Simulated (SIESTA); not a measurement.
CuF2 under changes of volume

One of the cells (27.714 Å³/atom); the others are scaled copies at fixed shape and fractional positions:

```
Cu F
1.0
    -1.86640    1.86640    5.96693
     1.86640   -1.86640    5.96693
     1.86640    1.86640   -5.96693
Cu F
1 2
Direct
  0.00000 0.00000 0.00000
  0.00000 0.50000 0.50000
  0.50000 0.00000 0.50000
```

The cell comes from a database or a generator and needn't be the stable form of this composition.

```yaml
Program: SIESTA 5.4.2
Functional: LDA
Potentials_or_basis: PseudoDojo 0.4 standard (LDA files)
Basis: DZP (energy shift 0.003 Ry; two zetas on semicore shells)
Grid_cutoff: 800 Ry
Energy_shift: 0.003 Ry
k_mesh: 10 × 10 × 10
Occupations: fermi-dirac, width 0.05 eV
Spin: no spin polarisation
```

```tsv
volume (Å³/atom)	energy over the lowest point (meV/atom)	pressure (GPa)
26.051	0.00	0.4
26.605	?	?
27.160	4.95	-1.7
27.714	12.39	-2.5
28.268	22.60	-3.3
28.823	35.25	-4.0
29.377	50.09	-4.5
```

Problem. What does the run at 26.605 Å³/atom give?

Solution. Energy over the lowest point 0.70 meV/atom; pressure -0.7 GPa.

Worked out: A Birch-Murnaghan fit of order 3 (a polynomial in V^(-2/3)) to the other rows has its minimum at 26.23 Å³/atom with B0 = V·E''(V) = 53 GPa and B' = 5.0 at fixed shape and positions, which overstates the stiffness. It gives 0.68 meV/atom at 26.605 Å³/atom, against the run's 0.70, and -dE/dV = -0.7 GPa, against -0.7.

Energies are extrapolated to zero smearing.

Caveats: short orbitals over semicore shells can move pressures by several GPa; the basis of atomic orbitals isn't converged, which shifts pressures, moduli and gaps; an odd number of electrons without spin polarisation forces a metal; a magnetic or distorted state may lie lower; the run has no spin polarisation.

Run times: 7 timed runs behind this (LDA single point; inputs of 3 atoms) needed 26 to 31 s of wall time each (median 28 s), on one thread of Arm Neoverse V1. Launch command of the longest: `siesta < CuF2.fdf > CuF2.out 2>&1`. The hosts were shared with other jobs, which can slow a run.
